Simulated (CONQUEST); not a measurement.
Crystal: Nb3Ir.

```
CELL_PARAMETERS angstrom
5.13400 0.00000 0.00000
0.00000 5.13400 0.00000
0.00000 0.00000 5.13400
ATOMIC_POSITIONS crystal
Ir 0.50000 0.50000 0.50000
Ir 0.00000 0.00000 0.00000
Nb 0.25000 0.50000 0.00000
Nb 0.75000 0.50000 0.00000
Nb 0.00000 0.25000 0.50000
Nb 0.50000 0.00000 0.25000
Nb 0.00000 0.75000 0.50000
Nb 0.50000 0.00000 0.75000
```

* Program: CONQUEST 1.3
* Task: single point
* Functional: PBE
* Potentials or basis: PseudoDojo NC PBE, DZP, grid cutoff 120 Ha
* k mesh: 5 × 5 × 5
* Occupations: fermi-dirac, width 0.05 eV
* Spin: no spin polarisation

On this cell: pressure 6.5 GPa; largest force zero by symmetry; band gap on the k mesh none (metal or under the smearing width).

The same run follows on a disturbed copy (atoms moved at random, drawn with an rms of 0.05 Å):

```xyz
8
Lattice="5.1340 0.0000 0.0000 0.0000 5.1340 0.0000 0.0000 0.0000 5.1340" Properties=species:S:1:pos:R:3 pbc="T T T"
Ir    2.5890    2.6256    2.5363
Ir    0.0123    5.1162    0.0240
Nb    1.2825    2.5532    5.0792
Nb    3.8291    2.5199    0.0314
Nb    0.0144    1.2598    2.6273
Nb    2.5975    0.0046    1.3038
Nb    0.0250    3.8557    2.5879
Nb    2.6055    0.0053    3.8730
```

**Question.** What does the disturbed cell give?

**Answer.** The energy (extrapolated to zero smearing) moves by +11.8 meV/atom; pressure 6.5 GPa; largest force 0.799 eV/Å; band gap on the k mesh none (metal or under the smearing width).

Forces on the atoms (eV/Å):
```
Ir  -0.095 -0.648  0.321
Ir   0.148 -0.065  0.106
Nb  -0.214  0.101  0.633
Nb   0.503  0.454 -0.182
Nb   0.138  0.570 -0.544
Nb  -0.305  0.086 -0.024
Nb  -0.048 -0.447 -0.202
Nb  -0.132 -0.054 -0.099
```

Stress tensor (GPa, compression positive):
```
 6.32  0.07  0.15
 0.07  6.49 -0.03
 0.15 -0.03  6.58
```

Caveats: the basis of atomic orbitals isn't converged, which shifts pressures, moduli and gaps.

Of two timed runs behind this (PBE single point), the shorter took 2.6 min of wall time and the longer 4.3 min, on one thread of Intel Xeon 6975P-C (Granite Rapids). Launch command: `OMP_NUM_THREADS=1 Conquest`. The hosts were shared, so the times are rough.
